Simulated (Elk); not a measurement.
# Momentum density of AlN (F-43m)

```xyz
2
Lattice="0.0000 2.1840 2.1840 2.1840 0.0000 2.1840 2.1840 2.1840 0.0000" Properties=species:S:1:pos:R:3 pbc="T T T"
Al    0.0000    0.0000    0.0000
N     1.0920    1.0920    1.0920
```

The conventional cell has a = 4.368 Å, b = 4.368 Å, c = 4.368 Å, α = 90.00°, β = 90.00°, γ = 90.00°. Al (atom 1) has 4 N at 1.89 Å as nearest neighbours. N (atom 2) has 4 Al at 1.89 Å as nearest neighbours.

Unless marked otherwise, the numbers come from PBEsol, all-electron APW+lo in Elk 11.2.3 with local patches, scalar-relativistic. k mesh 10×10×10, Fermi-Dirac smearing of 0.027 eV, RKmax 7.5. Cell and positions are as listed in the database, not relaxed. This phase needn't be the one found at ambient conditions.

The momentum density of the 14 electrons in bands (cores left out) is summed up to 8 bohr⁻¹ and integrated over planes: J(p) = ∬ ρ(p) d²p⊥, in electrons a cell per bohr⁻¹, impulse approximation, no correlation correction.

(1) What are the directional profiles (Cartesian directions)?

(2) How many electrons have |p| along the first direction under 4 bohr⁻¹, and how large is the anisotropy?

Results:

(1) 

```csv
p (bohr⁻¹),J[100],J[110],J[111]
0.00,4.989,5.065,5.069
0.25,4.934,4.949,4.915
0.50,4.487,4.354,4.412
0.75,3.568,3.529,3.566
1.00,2.493,2.674,2.516
1.25,1.722,1.715,1.769
1.50,1.315,1.268,1.337
1.75,1.066,1.048,1.079
2.00,0.887,0.900,0.879
2.25,0.747,0.755,0.724
2.50,0.628,0.622,0.605
2.75,0.528,0.520,0.516
3.00,0.443,0.440,0.443
3.25,0.370,0.375,0.379
3.50,0.308,0.310,0.318
3.75,0.256,0.255,0.262
4.00,0.212,0.210,0.213
```

(2) Twice the area under J[100] is 13.18 (the cutoff trims the planes, and the coarse grid in p adds an error of a per cent or so) of 14; the rest lies at higher momentum, in the tails that orthogonality to the cores and any tightly bound shells give, or beyond the cutoff. Against J[100], the largest difference is J[110] − J[100] near p = 1.00, 0.181, or 3.6 % of J(0).

Caveats: this zinc-blende form is metastable at ambient conditions; this read-out of Elk was held against a second program or published values on a few crystals only; momentum cutoff trims the tails of tight shells.

Timing: the Elk run behind this (2 atoms in its input, one SCF iteration) took 44 s on one thread of Arm Neoverse V1. The command was `OMP_NUM_THREADS=1 elk`. The host was shared with other jobs.
